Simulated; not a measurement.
# PbSe (Clausthalite) (Fm-3m): notebook

One crystal, PbSe (Clausthalite), is run at these levels: exchange-only PBE, PBE; tasks: band structure, single point, equation of state.

Everything below comes from runs of the program. Logs are shortened: lines on timing, memory, paths and dates and some standing lists are left out, and cuts for length are marked.

**Experimental background.**

From a printed reference work, monograph, for a bulk crystal of PbSe at 300 K: band gap 0.28 eV (direct).

The runs below are set against these values where they give the same quantity.

**1. The crystal as given**

The structure is cubic, space group Fm-3m (No. 225). Conventional cell: a = 6.121 Å, b = 6.121 Å, c = 6.121 Å, α = 90.00°, β = 90.00°, γ = 90.00°. Pb (site symmetry m-3m) has 6 Se at 3.06 Å as nearest neighbours. Se (site symmetry m-3m) is surrounded by 6 Pb at 3.06 Å.

**2. Band structure, exchange-only PBE**

Contents of input.yaml:

```yaml
crystal:
  lattice:
    - [0.0, 3.06065, 3.06065]
    - [3.06065, 0.0, 3.06065]
    - [3.06065, 3.06065, 0.0]
  atoms:
    - { symbol: Pb, position: [0.0, 0.0, 0.0] }
    - { symbol: Se, position: [0.5, 0.5, 0.5] }
hamiltonian:
  xc: { exchange: pbe, correlation: none }
  pseudopotentials: { kind: paw }
kpoints:
  mp_grid: { grid: [8, 8, 8] }
  band_path:
    path:
      - [[0.0, 0.0, 0.0], [0.5, 0.0, 0.5], [0.5, 0.25, 0.75], [0.375, 0.375, 0.75], [0.0, 0.0, 0.0], [0.5, 0.5, 0.5], [0.625, 0.25, 0.625], [0.5, 0.25, 0.75], [0.5, 0.5, 0.5], [0.375, 0.375, 0.75]]
      - [[0.625, 0.25, 0.625], [0.5, 0.0, 0.5]]
    npoints: 14
scf:
  occupations: { method: fermi_dirac, width: 0.05 }
  n_extra_bands: 6
output:
  forces: true
  stress: true
  eigenvalues: true
  fatbands: false
```

Potentials or basis: built-in PAW.

On the command line:

```console
> dft run input.yaml --threads 2 --pin off --max-ram 5120MiB --backend cpu --events-out ev --progress --plain --runs-dir out
```

Standard output:

```text
Warning: RAYON_NUM_THREADS=2 ignored (pool sized by the plan → 2); use --threads N
scf.n_extra_bands = 6 over 15 filled bands (N_el = 30.0): the run solves 21 bands
Engine: dft, aarch64-unknown-linux-gnu
Pseudopotentials: kind: paw
Pseudopotential: Pb, paw, valence charge 14, recommended cutoff 420 eV (normal), Pb.paw
Pseudopotential: Se, paw, valence charge 16, recommended cutoff 420 eV (normal), Se.paw
Functional definition: unnamed
  exchange = pbe_x
  correlation = 0
Crystal: 2 atoms, lattice volume = 57.342 Å³
Basis set: ecut = 420 eV, 1139 PW (Γ), exchange–correlation on 60×60×60 points (8 copies of the dense FFT grid, shifted against one another)
Bands: 21, of which v1, the nominal top of the filled ones, is band 15 counted from 1 (14 counted from 0)
Symmetry: 48 space group operations
Space group: Fm-3m (ITA 225), of the structure as read, at distance tolerance 3.9e-5 Å
k-points: 29 of 512
Non-local potential: Pb, projectors of the file, l = 0: 2, l = 1: 2, l = 2: 2, l = 3: 2
Non-local potential: Se, projectors of the file, l = 0: 2, l = 1: 2, l = 2: 3, l = 3: 1
PAW form: soft (Blöchl's): semilocal exchange-correlation on the pseudo side does not see the compensation charge
PAW frozen core: Pb, regenerated for the run's functional, and the local potential with it (the file was generated under x = pbe(κ = 0.804, μ = 0.2195149727645171), c = pbe(β = 0.06672455060314922))
PAW frozen core: Se, regenerated for the run's functional, and the local potential with it (the file was generated under x = pbe(κ = 0.804, μ = 0.2195149727645171), c = pbe(β = 0.06672455060314922))
PAW one-centre angular grid: Pb, 590 points (default); XC on 64 Gauss nodes
PAW one-centre angular grid: Se, 590 points (default); XC on 64 Gauss nodes
Initial density: superposition of atomic densities (neutral atoms: chi_scale 0, normalization atom), corrected by the library's trained network
Initial wavefunctions: pseudopotential atomic-orbital guess
Functional: x = pbe(κ = 0.804, μ = 0.2195149727645171), c = none
SCF iter   1: F=—  HF=-17193.676313 eV  |F-HF|=—  |Δ(HF+E_count)|=         —  Δρ=7.21e-3  dr2=3.03e-2  ethr=1.77e-3  ⟨swp⟩=6.4  Hψ=3035  notcnv=0  defer=1
preconditioner: auto → none  [insulator: Δε(μ)=0.450 eV  Ē_g=17.096 eV  σ=0.050 eV  W_gap=0.98  n_scr=14 (ndim 8)  ℏωp=21.9 eV  f_vac=0.019  D(μ)=0.01/eV (n_scr^D=0)  ε∞_Penn≈2.6]
SCF iter   2: F=—  HF=-17193.665185 eV  |F-HF|=—  |Δ(HF+E_count)|=   1.11e-2  Δρ=1.70e-3  dr2=2.17e-3  ethr=1.01e-4  ⟨swp⟩=3.1  Hψ=1280  notcnv=0  defer=46
SCF iter   3: F=—  HF=-17193.664526 eV  |F-HF|=—  |Δ(HF+E_count)|=   6.59e-4  Δρ=9.20e-4  dr2=5.04e-4  ethr=7.23e-6  ⟨swp⟩=2.0  Hψ=1113  notcnv=0  defer=46
SCF iter   4: F=—  HF=-17193.664505 eV  |F-HF|=—  |Δ(HF+E_count)|=   2.08e-5  Δρ=2.38e-4  dr2=2.98e-5  ethr=1.68e-6  ⟨swp⟩=2.1  Hψ=684  notcnv=0  defer=46
SCF iter   5: F=—  HF=-17193.664521 eV  |F-HF|=—  |Δ(HF+E_count)|=   1.58e-5  Δρ=3.02e-5  dr2=3.07e-7  ethr=9.95e-8  ⟨swp⟩=2.0  Hψ=708  notcnv=0  defer=46
SCF iter   6: F=-17193.664521 eV  HF=-17193.664521 eV  |F-HF|=4.26e-8  |Δ(HF+E_count)|=   7.39e-7  Δρ=8.77e-6  dr2=4.96e-8  ethr=3.33e-10  ⟨swp⟩=9.7  Hψ=3023  notcnv=0
SCF 1 converged in 6 iterations: F = -17193.664521 eV  dr2 = 4.96e-8
NSCF: frozen V_eff on 142 k-points
SCF converged after 6 iterations
Free energy (F): -17193.664521 eV
Harris-Foulkes:  -17193.664521 eV  (|F-HF|=4.26e-8)
Internal energy: -17193.664399 eV  (E = F + TS)
E sigma→0 (E₀):  -17193.664460 eV
Entropy (-TS):   -0.000123 eV (-0.061 meV/atom)
Fermi energy:    10.720903 eV
--- Per-component energies (eV) ---
  E_band       = -375.513916
  E_kinetic    = 407.849948
  E_local      = -3518.713262  (includes V_loc(G=0)·N_el)
  E_nonlocal   = -256.760244
  E_hartree    = 1643.148650
  E_xc         = -299.633613
  E_vxc        = -209.434008  (∫ρ·V_xc dr)
  E_paw        = -12158.371159  (= ΣΔE_a)
  E_vpaw       = -84.738557  (= ΣTr[D̂ρ^β])
  E_aug_tail   = -0.000508  (compensation charges beyond the density's cutoff)
  E_ewald      = -3011.707258
  E_core_change = 0.523047  (= ΣΔE_core)
  E_smearing   = -0.000123  (= −TS)
  E_closure    = 0.000000  (closes the sum)
  Σ components = -17193.664521   (vs F -17193.664521, Δ=0.00e0)
--- Forces (eV/Å), atoms counted from 1 ---
  atom   1  Pb    -0.00000000     0.00000000     0.00000000
  atom   2  Se    -0.00000000     0.00000000     0.00000000
  max |Σ_I F_I| component: 2.27e-30 eV/Å
--- Stress (GPa, compression-positive) ---
       11.412944      -0.000000       0.000000
        0.000000      11.412944      -0.000000
        0.000000       0.000000      11.412944
  P = ⅓ Tr σ = 11.4129 GPa (114.129 kbar)
--- Band table (eV; the first three rows and the last of 29) ---
  k-point 0: bands = ["-36.3286", "-36.3286", "-36.3257", "-36.3257", "-36.3257", "-6.2165", "-6.2165", "-6.2165", "-6.2107", "-6.2107", "-3.0705", "4.1489", "8.6378", "8.6378", "8.6378", "15.1571", "15.1571", "15.1571", "17.2305", "17.2305", "17.2305"]
  k-point 1: bands = ["-36.3286", "-36.3286", "-36.3257", "-36.3257", "-36.3257", "-6.2162", "-6.2162", "-6.2159", "-6.2098", "-6.2098", "-2.9531", "3.7611", "8.6814", "8.6814", "8.9133", "14.1847", "14.5177", "14.5177", "17.1100", "17.5637", "17.5637"]
  k-point 2: bands = ["-36.3286", "-36.3286", "-36.3257", "-36.3257", "-36.3257", "-6.2244", "-6.2244", "-6.2147", "-6.1989", "-6.1989", "-2.6308", "2.9022", "8.8075", "8.8075", "9.4758", "12.7471", "13.4239", "13.4239", "17.3397", "18.4166", "18.4166"]
  k-point 28: bands = ["-36.3286", "-36.3286", "-36.3257", "-36.3257", "-36.3256", "-6.3062", "-6.2116", "-6.2040", "-6.2040", "-6.1717", "-1.6156", "2.4400", "6.3524", "6.3524", "9.7180", "12.4154", "15.5623", "15.5623", "18.3543", "18.3543", "22.4820"]
```

Wall time 2.7 s (2 threads of Arm Neoverse V1, shared host); peak memory 0.35 GiB.

What came out:

```yaml
Free_energy: -17193.6645 eV
Pressure: 11.4 GPa
Band_gap_on_the_k_mesh: 0.42 eV, direct
Band_gap_along_the_path: 0.42 eV, direct
```

Levels at the corners of the path, in eV from the valence-band top:
```tsv
point	band 12	band 13	band 14	band 15	band 16	band 17	band 18	band 19
Γ	-6.36	-1.87	-1.87	-1.87	4.64	4.64	4.64	6.72
X	-7.45	-4.90	-3.20	-3.20	4.00	5.56	5.56	6.07
W	-8.07	-4.16	-4.16	-0.79	1.90	5.05	5.05	7.84
K	-8.09	-4.50	-2.70	-2.36	3.46	3.99	5.49	6.04
Γ	-6.36	-1.87	-1.87	-1.87	4.64	4.64	4.64	6.72
L	-8.83	-1.45	-1.45	0.00	0.42	1.71	1.71	8.91
U	-8.09	-4.50	-2.70	-2.36	3.46	3.99	5.49	6.04
W	-8.07	-4.16	-4.16	-0.79	1.90	5.05	5.05	7.84
L	-8.83	-1.45	-1.45	0.00	0.42	1.71	1.71	8.91
K	-8.09	-4.50	-2.70	-2.36	3.46	3.99	5.49	6.04
U	-8.09	-4.50	-2.70	-2.36	3.46	3.99	5.49	6.04
X	-7.45	-4.90	-3.20	-3.20	4.00	5.56	5.56	6.07
```

Caveat: spin-orbit coupling is left out, which as a rule narrows the gap of such compounds by several tenths of an eV; the PAW data sets come from PBE, with cores solved anew for the run's functional, which leaves a small shift of forces and pressure.

**3. Band structure, PBE**

input.yaml: that of step 2 with these lines changed.

```diff
@@ -9,4 +9,4 @@
 hamiltonian:
-  xc: { exchange: pbe, correlation: none }
-  pseudopotentials: { kind: paw }
+  xc: pbe
+  pseudopotentials: { kind: paw, partial_waves: polarizable }
 kpoints:
```

Potentials or basis: built-in PAW polarizable.

On the command line:

```console
> dft run input.yaml --threads 2 --pin off --max-ram 5120MiB --backend cpu --events-out ev --progress --plain --runs-dir out
```

Standard output:

```text
Warning: RAYON_NUM_THREADS=2 ignored (pool sized by the plan → 2); use --threads N
scf.n_extra_bands = 6 over 15 filled bands (N_el = 30.0): the run solves 21 bands
Engine: dft, aarch64-unknown-linux-gnu
Pseudopotentials: kind: paw
Pseudopotential: Pb, paw, valence charge 14, recommended cutoff 420 eV (normal), Pb.paw
Pseudopotential: Se, paw, valence charge 16, recommended cutoff 420 eV (normal), Se.paw
Functional definition: PBE
  parameter kappa = 0.804
  parameter beta = 0.06672455060314922
  exchange = pbe_x(kappa = kappa, mu = beta*pi^2/3)
  correlation = pbe_c(beta = beta)
Crystal: 2 atoms, lattice volume = 57.342 Å³
Basis set: ecut = 420 eV, 1139 PW (Γ), exchange–correlation on 60×60×60 points (8 copies of the dense FFT grid, shifted against one another)
Bands: 21, of which v1, the nominal top of the filled ones, is band 15 counted from 1 (14 counted from 0)
Symmetry: 48 space group operations
Space group: Fm-3m (ITA 225), of the structure as read, at distance tolerance 3.9e-5 Å
k-points: 29 of 512
Non-local potential: Pb, projectors of the file, l = 0: 2, l = 1: 2, l = 2: 2, l = 3: 2
Non-local potential: Se, projectors of the file, l = 0: 2, l = 1: 2, l = 2: 3, l = 3: 1
PAW form: soft (Blöchl's): semilocal exchange-correlation on the pseudo side does not see the compensation charge
PAW one-centre angular grid: Pb, 590 points (default); XC on 64 Gauss nodes
PAW one-centre angular grid: Se, 590 points (default); XC on 64 Gauss nodes
Initial density: superposition of atomic densities (neutral atoms: chi_scale 0, normalization atom), corrected by the library's trained network
Initial wavefunctions: pseudopotential atomic-orbital guess
[... 14 lines left out ...]
Free energy (F): -17376.603160 eV
Harris-Foulkes:  -17376.603160 eV  (|F-HF|=7.65e-8)
Internal energy: -17376.602831 eV  (E = F + TS)
E sigma→0 (E₀):  -17376.602995 eV
Entropy (-TS):   -0.000329 eV (-0.164 meV/atom)
Fermi energy:    9.177229 eV
--- Per-component energies (eV) ---
  E_band       = -425.104067
  E_kinetic    = 406.270967
  E_local      = -3527.531656  (includes V_loc(G=0)·N_el)
  E_nonlocal   = -245.937535
  E_hartree    = 1642.818693
  E_xc         = -325.847316
  E_vxc        = -231.566502  (∫ρ·V_xc dr)
  E_paw        = -12314.668222  (= ΣΔE_a)
  E_vpaw       = -111.960565  (= ΣTr[D̂ρ^β])
  E_aug_tail   = -0.000502  (compensation charges beyond the density's cutoff)
  E_ewald      = -3011.707258
  E_smearing   = -0.000329  (= −TS)
  E_closure    = 0.000000  (closes the sum)
  Σ components = -17376.603160   (vs F -17376.603160, Δ=0.00e0)
--- Forces (eV/Å), atoms counted from 1 ---
  atom   1  Pb    -0.00000000     0.00000000     0.00000000
  atom   2  Se    -0.00000000    -0.00000000    -0.00000000
  max |Σ_I F_I| component: 2.03e-30 eV/Å
--- Stress (GPa, compression-positive) ---
        2.417280       0.000000      -0.000000
        0.000000       2.417280       0.000000
        0.000000       0.000000       2.417280
  P = ⅓ Tr σ = 2.4173 GPa (24.173 kbar)
--- Band table (eV; the first three rows and the last of 29) ---
  k-point 0: bands = ["-38.1937", "-38.1937", "-38.1914", "-38.1914", "-38.1914", "-7.8146", "-7.8146", "-7.8146", "-7.8108", "-7.8108", "-4.5680", "2.7331", "7.1477", "7.1477", "7.1477", "13.7416", "13.7416", "13.7416", "15.5511", "15.5511", "15.5511"]
  k-point 1: bands = ["-38.1937", "-38.1937", "-38.1914", "-38.1913", "-38.1913", "-7.8154", "-7.8154", "-7.8140", "-7.8088", "-7.8088", "-4.4498", "2.3380", "7.1888", "7.1888", "7.4254", "12.6791", "13.0659", "13.0659", "15.3700", "15.8947", "15.8947"]
  k-point 2: bands = ["-38.1937", "-38.1937", "-38.1913", "-38.1913", "-38.1913", "-7.8238", "-7.8238", "-7.8128", "-7.7975", "-7.7975", "-4.1255", "1.4668", "7.3086", "7.3086", "7.9828", "11.1922", "11.9433", "11.9433", "15.5621", "16.7604", "16.7604"]
  k-point 28: bands = ["-38.1937", "-38.1937", "-38.1913", "-38.1913", "-38.1912", "-7.9026", "-7.8114", "-7.8022", "-7.8022", "-7.7699", "-3.1054", "1.0233", "4.7976", "4.7976", "8.2342", "10.9193", "13.9777", "13.9777", "16.7602", "16.7602", "20.8487"]
```

Run time: 2.7 s. Hardware: 2 threads of Arm Neoverse V1, shared host; peak memory 0.4 GiB.

What came out:

- Free energy: -17376.6032 eV
- Pressure: 2.4 GPa
- Band gap on the k mesh: 0.29 eV, direct
- Band gap along the path: 0.29 eV, direct

Levels at the corners of the path, in eV from the valence-band top:
```
point  band 11  band 12  band 13  band 14  band 15  band 16  band 17  band 18  band 19  band 20
    Γ   -13.60    -6.30    -1.89    -1.89    -1.89     4.71     4.71     4.71     6.52     6.52
    X   -12.17    -7.38    -4.99    -3.24    -3.24     3.69     5.61     5.61     6.04    11.33
    W   -12.14    -8.01    -4.24    -4.24    -0.80     1.89     4.94     4.94     7.73     7.73
    K   -12.18    -8.03    -4.58    -2.73    -2.40     3.39     4.01     5.43     5.82    10.11
    Γ   -13.60    -6.30    -1.89    -1.89    -1.89     4.71     4.71     4.71     6.52     6.52
    L   -12.54    -8.80    -1.48    -1.48     0.00     0.29     1.69     1.69     8.54    10.17
    U   -12.18    -8.03    -4.58    -2.73    -2.40     3.39     4.01     5.43     5.82    10.11
    W   -12.14    -8.01    -4.24    -4.24    -0.80     1.89     4.94     4.94     7.73     7.73
    L   -12.54    -8.80    -1.48    -1.48     0.00     0.29     1.69     1.69     8.54    10.17
    K   -12.18    -8.03    -4.58    -2.73    -2.40     3.39     4.01     5.43     5.82    10.11
    U   -12.18    -8.03    -4.58    -2.73    -2.40     3.39     4.01     5.43     5.82    10.11
    X   -12.17    -7.38    -4.99    -3.24    -3.24     3.69     5.61     5.61     6.04    11.33
```

Caveat: spin-orbit coupling is left out, which as a rule narrows the gap of such compounds by several tenths of an eV.

(Part 1 of 2 ends here.)
